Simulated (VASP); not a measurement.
# MgSi (P2/m) in VASP: further runs

The runs below take MgSi through single point, with PBEsol.

Everything below comes from runs of VASP 6.6.1. Logs are shortened: lines on timing, memory, paths and dates and some standing lists are left out, and cuts for length are marked.

## 1. The cell of the first run

It takes space group P2/m (No. 10, monoclinic). Conventional cell: a = 2.910 Å, b = 2.908 Å, c = 4.105 Å, α = 90.00°, β = 93.44°, γ = 90.00°. Mg (site symmetry 2/m) is surrounded by 8 Si at 2.84 to 2.97 Å and 4 Mg at 2.91 Å. Around Si (site symmetry 2/m) lie 8 Mg at 2.84 to 2.97 Å and 4 Si at 2.91 Å.

The cell comes from a database or a generator and needn't be the stable form of this composition.

## 2. Single point, PBEsol (strain -0.0600 x Voigt [0, 0, 0, 0, 1, 0], atoms carried along)

INCAR

```
SYSTEM = MgSi
ALGO = Fast
EDIFF = 1E-7
ENCUT = 520
GGA = PS
ISIF = 2
ISMEAR = 0
LASPH = .TRUE.
LCHARG = .TRUE.
LELF = .TRUE.
LREAL = .FALSE.
LVHAR = .TRUE.
LWAVE = .FALSE.
NBANDS = 10
NELM = 100
PREC = Accurate
SIGMA = 0.15
```

KPOINTS

```
k-points
0
G
  16 16 12
  0 0 0
```

POSCAR

```
MgSi
1.0
    2.9083940000      0.0000000000     -0.0872518200
    0.0000000000      2.9083940000      0.0000000000
   -0.1231028100      0.0000000000      4.1034270000
Mg Si
1 1
Direct
    0.0000000000      0.0000000000      0.0000000000
    0.5000000000      0.5000000000      0.5000000000
```

Potentials or basis: VASP PAW PBE potentials, release 64 (Mg, Si).

Launch:

```sh
$ cat potpaw_PBE.64/Mg/POTCAR potpaw_PBE.64/Si/POTCAR > POTCAR
$ mpirun -np 1 vasp_std > vasp.out
```

OUTCAR:

```text
SYSTEM = MgSi
   EDIFF = 1E-7
   ENCUT = 520
   GGA = PS
   ISIF = 2
   ISMEAR = 0
   LASPH = .TRUE.
   LREAL = .FALSE.
   NELM = 100
   PREC = Accurate

 ion  position               nearest neighbor table
   1  0.000  0.000  0.000-   2 2.84   2 2.84   2 2.84   2 2.84   2 2.97   2 2.97   2 2.97   2 2.97

   2  0.500  0.500  0.500-   1 2.84   1 2.84   1 2.84   1 2.84   1 2.97   1 2.97   1 2.97   1 2.97

  LATTYP: Found a simple monoclinic cell.
 ALAT       =     2.9097024830
 B/A-ratio  =     0.9995503035
 C/A-ratio  =     1.4108910278
 COS(beta)  =    -0.0599460486

  Lattice vectors:

 A1 = (   2.9083940000,   0.0000000000,  -0.0872518200)
 A2 = (   0.0000000000,   2.9083940000,   0.0000000000)
 A3 = (  -0.1231028100,   0.0000000000,   4.1034270000)

Analysis of symmetry for initial positions (statically):
=====================================================================
 Subroutine PRICEL returns:
 Original cell was already a primitive cell.

 Routine SETGRP: Setting up the symmetry group for a
 simple monoclinic supercell.

 Subroutine GETGRP returns: Found  4 space group operations
 (whereof  4 operations were pure point group operations)
 out of a pool of  4 trial point group operations.

The static configuration has the point symmetry C_2h.

Analysis of symmetry for dynamics (positions and initial velocities):
=====================================================================
 Subroutine PRICEL returns:
 Original cell was already a primitive cell.

 Routine SETGRP: Setting up the symmetry group for a
 simple monoclinic supercell.

 Subroutine GETGRP returns: Found  4 space group operations
 (whereof  4 operations were pure point group operations)
 out of a pool of  4 trial point group operations.

The dynamic configuration has the point symmetry C_2h.

 Subroutine INISYM returns: Found  4 space group operations
 (whereof  4 operations are pure point group operations),
 and found     1 'primitive' translations

----------------------------------------------------------------------------------------

                                     Primitive cell

  volume of cell :      34.6786

  direct lattice vectors                    reciprocal lattice vectors
     2.908394000  0.000000000 -0.087251820     0.344142097  0.000000000  0.010324263
     0.000000000  2.908394000  0.000000000     0.000000000  0.343832369  0.000000000
    -0.123102810  0.000000000  4.103427000     0.007317548  0.000000000  0.243918269

  length of vectors
     2.909702483  2.908394000  4.105273127     0.344296926  0.343832369  0.244028008

  position of ions in fractional coordinates (direct lattice)
     0.000000000  0.000000000  0.000000000
     0.500000000  0.500000000  0.500000000

  ion indices of the primitive-cell ions
   primitive index   ion index
                 1           1
                 2           2

----------------------------------------------------------------------------------------

 KPOINTS: k-points

Automatic generation of k-mesh.
 Grid dimensions read from file:
 generate k-points for:   16   16   12

 Generating k-lattice:

  Cartesian coordinates                     Fractional coordinates (reciprocal lattice)
     0.021508881  0.000000000  0.000645266     0.062500000  0.000000000  0.000000000
     0.000000000  0.021489523  0.000000000     0.000000000  0.062500000  0.000000000
     0.000609796  0.000000000  0.020326522     0.000000000  0.000000000  0.083333333

  Length of vectors
     0.021518558  0.021489523  0.020335667

  Shift w.r.t. Gamma in fractional coordinates (k-lattice)
     0.000000000  0.000000000  0.000000000

 Subroutine IBZKPT returns following result:
 ===========================================

 Found    882 irreducible k-points:

 Following reciprocal coordinates:
            Coordinates               Weight
  0.000000  0.000000  0.000000      1.000000
  0.062500  0.000000  0.000000      2.000000
  0.125000  0.000000  0.000000      2.000000
  0.187500  0.000000  0.000000      2.000000
  0.250000  0.000000  0.000000      2.000000
  0.312500  0.000000 -0.000000      2.000000
[... 16 lines left out ...]
  0.250000  0.125000  0.000000      4.000000
  0.312500  0.125000 -0.000000      4.000000
 [... further k-points ...]
   k-points           NKPTS =    882   k-points in BZ     NKDIM =    882   number of bands    NBANDS=     10
   number of dos      NEDOS =    301   number of ions     NIONS =      2
   total plane-waves  NPLWV =  18432
   dimension x,y,z NGX =    24 NGY =   24 NGZ =   32
   dimension x,y,z NGXF=    48 NGYF=   48 NGZF=   64
   ions per type =               1   1
   NGX,Y,Z   is equivalent  to a cutoff of  13.71, 13.72, 12.96 a.u.
   NGXF,Y,Z  is equivalent  to a cutoff of  27.42, 27.44, 25.92 a.u.
 SYSTEM =  MgSi
   PREC   = accura    normal or accurate (medium, high low for compatibility)
   ISTART =      0    job   : 0-new  1-cont  2-samecut
   ICHARG =      2    charge: 1-file 2-atom 10-const
[... 71 lines left out ...]
      6      11.5234      0.00000
      7      14.4381      0.00000
      8      17.8653      0.00000
      9      18.5538      0.00000
     10      19.1697      0.00000

 k-point     2 :       0.0625    0.0000    0.0000
  band No.  band energies     occupation
      1      -5.0945      2.00000
      2       3.3308      2.00000
      3       5.1986      2.00000
      4       9.3065      0.00000
      5      10.4941      0.00000
      6      12.2935      0.00000
      7      14.9619      0.00000
      8      16.8412      0.00000
      9      18.6133      0.00000
     10      19.0113      0.00000

 k-point     3 :       0.1250    0.0000    0.0000
  band No.  band energies     occupation
      1      -4.8970      2.00000
      2       3.4929      2.00000
      3       5.4077      2.00000
      4       7.6738      0.00000
      5      10.6485      0.00000
      6      12.9074      0.00000
      7      15.2524      0.00000
      8      16.3443      0.00000
      9      17.9147      0.00000
     10      18.7894      0.00000

 k-point     4 :       0.1875    0.0000    0.0000
  band No.  band energies     occupation
      1      -4.5699      2.00000
      2       3.7601      2.00000
      3       5.7141      1.99964
      4       6.0998      0.94263
      5      10.9010      0.00000
      6      13.2985      0.00000
      7      13.8631      0.00000
      8      16.0643      0.00000
      9      18.6557      0.00000
     10      19.0712      0.00000

 k-point     5 :       0.2500    0.0000    0.0000
  band No.  band energies     occupation
      1      -4.1171      2.00000
      2       4.1002      2.00000
      3       4.5356      2.00000
      4       6.2537      0.12765
      5      11.2422      0.00000
      6      12.3317      0.00000
      7      13.9057      0.00000
      8      14.7656      0.00000
      9      19.3395      0.00000
     10      19.9354      0.00000

 k-point     6 :       0.3125    0.0000   -0.0000
  band No.  band energies     occupation
      1      -3.5469      2.00000
      2       3.0652      2.00000
      3       4.6173      2.00000
      4       6.8423      0.00000
      5      11.0726      0.00000
      6      11.6524      0.00000
      7      13.3698      0.00000
      8      14.5390      0.00000
      9      18.5833      0.00000
     10      20.0872      0.00000
[... 183 lines left out ...]
 k-point    21 :       0.1250    0.1250    0.0000
  band No.  band energies     occupation
      1      -4.6344      2.00000
      2       3.7254      2.00000
      3       5.6710      1.99993
      4       7.4913      0.00000
      5       8.4431      0.00000
      6      14.8703      0.00000
      7      15.7558      0.00000
      8      16.1869      0.00000
      9      16.9225      0.00000
     10      17.3568      0.00000

 k-point    22 :       0.1875    0.1250    0.0000
  band No.  band energies     occupation
      1      -4.3080      2.00000
      2       3.9934      2.00000
      3       5.9704      1.74892
      4       6.2763      0.08247
      5       8.3749      0.00000
      6      13.9099      0.00000
      7      15.6566      0.00000
      8      16.4016      0.00000
      9      16.6353      0.00000
     10      18.0537      0.00000

 k-point    23 :       0.2500    0.1250    0.0000
  band No.  band energies     occupation
      1      -3.8561      2.00000
      2       4.3333      2.00000
      3       4.7603      2.00000
      4       6.5074      0.00009
      5       8.7183      0.00000
      6      12.5621      0.00000
      7      14.7736      0.00000
      8      16.4338      0.00000
      9      16.8314      0.00000
     10      17.4980      0.00000

 k-point    24 :       0.3125    0.1250   -0.0000
  band No.  band energies     occupation
      1      -3.2870      2.00000
      2       3.3023      2.00000
      3       4.8535      2.00000
      4       7.0926      0.00000
      5       9.1845      0.00000
      6      11.3042      0.00000
      7      13.5468      0.00000
      8      15.7240      0.00000
      9      17.3001      0.00000
     10      17.4090      0.00000

 [... further k-points ...]

------------------------ aborting loop because EDIFF is reached ----------------------------------------

  FORCE on cell =-STRESS in cart. coord.  units (eV):
  Direction    XX          YY          ZZ          XY          YZ          ZX
  --------------------------------------------------------------------------------------
  -------------------------------------------------------------------------------------
  Total       -0.1452862     -0.1265657     -0.6028724      0.0000000      0.0000000      0.2281502
  in kB       -6.7123243     -5.8474245    -27.8531198      0.0000000      0.0000000     10.5406942
  external PRESSURE =     -13.4709562 kB  Pullay stress =       0.0000000 kB

 VOLUME and BASIS-vectors are now :
 -----------------------------------------------------------------------------
  energy-cutoff  :      520.00
  volume of cell :       34.68
      direct lattice vectors                 reciprocal lattice vectors
     2.908394000  0.000000000 -0.087251820     0.344142097  0.000000000  0.010324263
     0.000000000  2.908394000  0.000000000     0.000000000  0.343832369  0.000000000
    -0.123102810  0.000000000  4.103427000     0.007317548  0.000000000  0.243918269

 POSITION                                       TOTAL-FORCE (eV/Angst)
 -----------------------------------------------------------------------------------
      0.00000      0.00000      0.00000         0.000000      0.000000      0.000000
      1.39265      1.45420      2.00809        -0.000000      0.000000      0.000000
 -----------------------------------------------------------------------------------
    total drift:                                0.000000     -0.000000     -0.000000

  FREE ENERGIE OF THE ION-ELECTRON SYSTEM (eV)
  ---------------------------------------------------
  free  energy   TOTEN  =        -7.3481835028 eV

  energy  without entropy=       -7.3388226101  energy(sigma->0) =       -7.34350306
```

It took 74 s on 1 thread of Intel Xeon 6975P-C (Granite Rapids), shared host; peak memory 0.43 GiB.

Results:

```yaml
Free_energy: -7.3482 eV
Pressure: -1.3 GPa
Band_gap_on_the_k_mesh: none (metal or under the smearing width)
```

Stress tensor (GPa, compression positive):
```
-0.67  0.00  1.05
 0.00 -0.58  0.00
 1.05  0.00 -2.79
```

Levels at points of the mesh, in eV from the Fermi level:
| k point | band 1 | band 2 | band 3 | band 4 | band 5 | band 6 |
| --- | --- | --- | --- | --- | --- | --- |
| (0.00, 0.00, 0.00) | -11.25 | -2.82 | -0.96 | 4.35 | 4.38 | 5.43 |
| (0.50, 0.00, 0.00) | -7.89 | -5.87 | -0.20 | 2.03 | 3.42 | 4.25 |
| (0.00, 0.50, 0.00) | -7.89 | -5.89 | -0.11 | 2.52 | 2.90 | 4.12 |
| (0.50, 0.50, 0.00) | -4.38 | -3.08 | -3.07 | 0.39 | 2.65 | 5.31 |
| (0.00, 0.00, 0.50) | -10.23 | -7.11 | 4.77 | 4.83 | 6.71 | 7.63 |
| (0.50, 0.00, 0.50) | -7.05 | -4.93 | -3.75 | -1.52 | 7.09 | 9.63 |
| (0.00, 0.50, 0.50) | -7.01 | -4.91 | -3.80 | -1.57 | 7.07 | 9.91 |
| (0.50, 0.50, 0.50) | -3.42 | -2.33 | -2.31 | -0.59 | 1.02 | 1.28 |

Caveat: the PAW data sets were made with another functional, which shifts forces and pressure a little.

## 3. Single point, PBEsol (strain +0.0450 x Voigt [0, 0, 0, 0, 1, 0], atoms carried along)

INCAR

```
PREC = Accurate ; ENCUT = 520
EDIFF = 1E-7 ; ISMEAR = 0
SIGMA = 0.15 ; LREAL = False
LASPH = True ; NELM = 100
ALGO = Fast ; ISIF = 2
LWAVE = False ; LCHARG = True
GGA = PS ; LELF = True
LVHAR = True ; NBANDS = 10
```

KPOINTS

```
Automatic mesh
0
Gamma
  16 16 12
```

POSCAR

```
MgSi
1.0
    2.9083940000      0.0000000000      0.0654388650
    0.0000000000      2.9083940000      0.0000000000
    0.0923271075      0.0000000000      4.1034270000
Mg Si
1 1
Direct
    0.0000000000      0.0000000000      0.0000000000
    0.5000000000      0.5000000000      0.5000000000
```

Potentials or basis: VASP PAW PBE potentials, release 64 (Mg, Si).

Launch:

```sh
$ cat potpaw_PBE.64/Mg/POTCAR potpaw_PBE.64/Si/POTCAR > POTCAR
$ mpirun -np 1 vasp_std > vasp.out
```

Run time: 72 s. Hardware: 1 thread of Intel Xeon 6975P-C (Granite Rapids), shared host; peak memory 0.43 GiB.

The run converged. Its results:

* Free energy: -7.3510 eV
* Pressure: -1.5 GPa
* Band gap on the k mesh: none (metal or under the smearing width)

Stress tensor (GPa, compression positive):
```
-0.73  0.00 -0.78
 0.00 -0.69  0.00
-0.78  0.00 -2.95
```

Levels at points of the mesh, in eV from the Fermi level:
```csv
k point,band 1,band 2,band 3,band 4,band 5,band 6,band 7
"(0.00, 0.00, 0.00)",-11.25,-2.82,-0.98,4.35,4.37,5.43,8.34
"(0.50, 0.00, 0.00)",-7.89,-5.88,-0.16,2.17,3.25,4.18,6.53
"(0.00, 0.50, 0.00)",-7.89,-5.89,-0.11,2.51,2.89,4.11,6.55
"(0.50, 0.50, 0.00)",-4.38,-3.08,-3.07,0.39,2.69,5.40,5.53
"(0.00, 0.00, 0.50)",-10.24,-7.11,4.80,4.83,6.74,7.61,8.39
"(0.50, 0.00, 0.50)",-7.03,-4.93,-3.77,-1.55,7.10,9.72,10.30
"(0.00, 0.50, 0.50)",-7.01,-4.91,-3.80,-1.58,7.09,9.88,10.28
"(0.50, 0.50, 0.50)",-3.40,-2.32,-2.31,-0.60,1.07,1.24,1.44
```

Caveat: the PAW data sets were made with another functional, which shifts forces and pressure a little.

## 4. Single point, PBEsol (strain +0.0150 x Voigt [0, 0, 0, 0, 1, 0], atoms carried along)

INCAR

```
ALGO = Fast ; EDIFF = 1E-6
ENCUT = 520 ; GGA = PS
ISIF = 2 ; ISMEAR = 0
LASPH = True ; LCHARG = False
LREAL = False ; LWAVE = False
NBANDS = 10 ; NELM = 100
PREC = Accurate ; SIGMA = 0.15
```

KPOINTS

```
k-points
0
Gamma
  16 16 12
```

POSCAR

```
MgSi
1.0
    2.9083940000      0.0000000000      0.0218129550
    0.0000000000      2.9083940000      0.0000000000
    0.0307757025      0.0000000000      4.1034270000
Mg Si
1 1
Direct
    0.0000000000      0.0000000000      0.0000000000
    0.5000000000      0.5000000000      0.5000000000
```

Launch:

```sh
$ cat potpaw_PBE.64/Mg/POTCAR potpaw_PBE.64/Si/POTCAR > POTCAR
$ mpirun -np 1 vasp_std > vasp.out
```

Run time: 67 s. Hardware: 1 thread of Intel Xeon 6975P-C (Granite Rapids), shared host; peak memory 0.43 GiB.

Results (log left out):

```
Free energy            : -7.3542 eV
Pressure               : -1.6 GPa
Band gap on the k mesh : none (metal or under the smearing width)
```

Stress tensor (GPa, compression positive):
```
-0.78  0.00 -0.27
 0.00 -0.77  0.00
-0.27  0.00 -3.16
```

Levels at points of the mesh, in eV from the Fermi level:
| k point | band 1 | band 2 | band 3 | band 4 | band 5 | band 6 | band 7 |
| --- | --- | --- | --- | --- | --- | --- | --- |
| (0.00, 0.00, 0.00) | -11.25 | -2.83 | -0.99 | 4.35 | 4.35 | 5.42 | 8.33 |
| (0.50, 0.00, 0.00) | -7.90 | -5.89 | -0.12 | 2.43 | 2.95 | 4.11 | 6.53 |
| (0.00, 0.50, 0.00) | -7.90 | -5.89 | -0.12 | 2.49 | 2.88 | 4.10 | 6.53 |
| (0.50, 0.50, 0.00) | -4.38 | -3.08 | -3.08 | 0.38 | 2.75 | 5.53 | 5.55 |
| (0.00, 0.00, 0.50) | -10.24 | -7.11 | 4.83 | 4.83 | 6.76 | 7.59 | 8.45 |
| (0.50, 0.00, 0.50) | -7.02 | -4.91 | -3.80 | -1.58 | 7.11 | 9.83 | 10.39 |
| (0.00, 0.50, 0.50) | -7.02 | -4.91 | -3.80 | -1.58 | 7.10 | 9.85 | 10.39 |
| (0.50, 0.50, 0.50) | -3.38 | -2.31 | -2.31 | -0.62 | 1.17 | 1.21 | 1.32 |

Caveat: the PAW data sets were made with another functional, which shifts forces and pressure a little.

## 5. Single point, PBEsol (strain -0.0300 x Voigt [0, 0, 0, 0, 1, 0], atoms carried along)

INCAR

```
PREC = Accurate ; ENCUT = 520
EDIFF = 1E-7 ; ISMEAR = 0
SIGMA = 0.15 ; LREAL = False
LASPH = True ; NELM = 100
ALGO = Fast ; ISIF = 2
LWAVE = False ; LCHARG = False
GGA = PS ; NBANDS = 10
```

KPOINTS

```
Automatic mesh
0
Gamma
  16 16 12
```

POSCAR

```
MgSi
1.0
    2.9083940000      0.0000000000     -0.0436259100
    0.0000000000      2.9083940000      0.0000000000
   -0.0615514050      0.0000000000      4.1034270000
Mg Si
1 1
Direct
    0.0000000000      0.0000000000      0.0000000000
    0.5000000000      0.5000000000      0.5000000000
```

Launch:

```sh
$ cat potpaw_PBE.64/Mg/POTCAR potpaw_PBE.64/Si/POTCAR > POTCAR
$ mpirun -np 1 vasp_std > vasp.out
```

Wall time 73 s (1 thread of Intel Xeon 6975P-C (Granite Rapids), shared host); peak memory 0.43 GiB.

The run converged. Its results:

```
Free energy            : -7.3530 eV
Pressure               : -1.5 GPa
Band gap on the k mesh : none (metal or under the smearing width)
```

Stress tensor (GPa, compression positive):
```
-0.77  0.00  0.52
 0.00 -0.75  0.00
 0.52  0.00 -3.07
```

Levels at points of the mesh, in eV from the Fermi level:
```csv
k point,band 1,band 2,band 3,band 4,band 5,band 6,band 7,band 8
"(0.00, 0.00, 0.00)",-11.25,-2.82,-0.98,4.35,4.36,5.42,8.33,12.19
"(0.50, 0.00, 0.00)",-7.90,-5.88,-0.14,2.31,3.08,4.14,6.53,10.13
"(0.00, 0.50, 0.00)",-7.90,-5.89,-0.11,2.50,2.89,4.11,6.54,10.14
"(0.50, 0.50, 0.00)",-4.38,-3.08,-3.08,0.38,2.73,5.48,5.54,6.21
"(0.00, 0.00, 0.50)",-10.24,-7.11,4.82,4.83,6.75,7.60,8.42,8.73
"(0.50, 0.00, 0.50)",-7.03,-4.92,-3.79,-1.57,7.10,9.79,10.36,11.05
"(0.00, 0.50, 0.50)",-7.02,-4.91,-3.80,-1.58,7.10,9.86,10.35,11.00
"(0.50, 0.50, 0.50)",-3.39,-2.32,-2.31,-0.61,1.12,1.22,1.37,5.18
```

Caveat: the PAW data sets were made with another functional, which shifts forces and pressure a little.

## 6. Overview

```csv
cell,further INCAR settings,gap on the mesh (eV),pressure (GPa)
"strain -0.0600 x Voigt [0, 0, 0, 0, 1, 0], atoms carried along",ALGO = Fast; EDIFF = 1e-07; NBANDS = 10,none,-1.3
"strain +0.0450 x Voigt [0, 0, 0, 0, 1, 0], atoms carried along",ALGO = Fast; EDIFF = 1e-07; NBANDS = 10,none,-1.5
"strain +0.0150 x Voigt [0, 0, 0, 0, 1, 0], atoms carried along",ALGO = Fast; EDIFF = 1e-06; NBANDS = 10,none,-1.6
"strain -0.0300 x Voigt [0, 0, 0, 0, 1, 0], atoms carried along",ALGO = Fast; EDIFF = 1e-07; NBANDS = 10,none,-1.5
```

Alike in all rows: task single point; level PBEsol; potentials or basis VASP PAW PBE potentials, release 64 (Mg, Si); no spin polarisation; k mesh 16 × 16 × 12; cutoff (eV) 520; smearing gaussian 0.15 eV.

Caveats: the PAW data sets were made with another functional, which shifts forces and pressure a little.

Total energies depend on the potentials used, so only differences within one code and one set of settings carry meaning.
